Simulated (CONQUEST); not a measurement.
Al:

```xyz
2
Lattice="2.8635 0.0000 0.0000 0.0000 2.8635 0.0000 0.0000 0.0000 4.0496" Properties=species:S:1:pos:R:3 pbc="T T T"
Al    0.0000    0.0000    0.0000
Al    1.4318    1.4318    2.0248
```

- Program: CONQUEST 1.3
- Task: single point
- Functional: PBE
- Potentials or basis: PseudoDojo NC PBE, DZP, grid cutoff 120 Ha
- k mesh: 9 × 9 × 7
- Occupations: fermi-dirac, width 0.05 eV
- Spin: no spin polarisation

On this cell: pressure 0.2 GPa; largest force zero by symmetry; band gap on the k mesh none (metal or under the smearing width).

The same run follows on a disturbed copy (atoms of the box moved at random, drawn with an rms of 0.05 Å):

```
Al
1.0
     2.86351    0.00000    0.00000
     0.00000    2.86351    0.00000
     0.00000    0.00000    4.04961
Al
2
Cartesian
  0.0475 0.0078 -0.0277
  1.4484 1.4638 2.0276
```

What does the disturbed cell give?

The energy (extrapolated to zero smearing) moves by +1.8 meV/atom; pressure 0.3 GPa; largest force 0.173 eV/Å; band gap on the k mesh none (metal or under the smearing width).

Forces on the atoms (eV/Å):
```
Al  -0.056  0.045  0.157
Al   0.058 -0.043 -0.155
```

Caveats: the box holds several primitive cells, so bands are folded and the points are those of the box's own zone; the basis of atomic orbitals isn't converged, which shifts pressures, moduli and gaps; the run breaks the cell's symmetry a little (some runs).

Cost: of two timed runs behind this (PBE single point), the shorter took 59 s of wall time and the longer 65 s, on one thread of Intel Xeon Platinum 8488C (Sapphire Rapids). Launch command: `Conquest`. The hosts were shared with other jobs, which can slow a run.
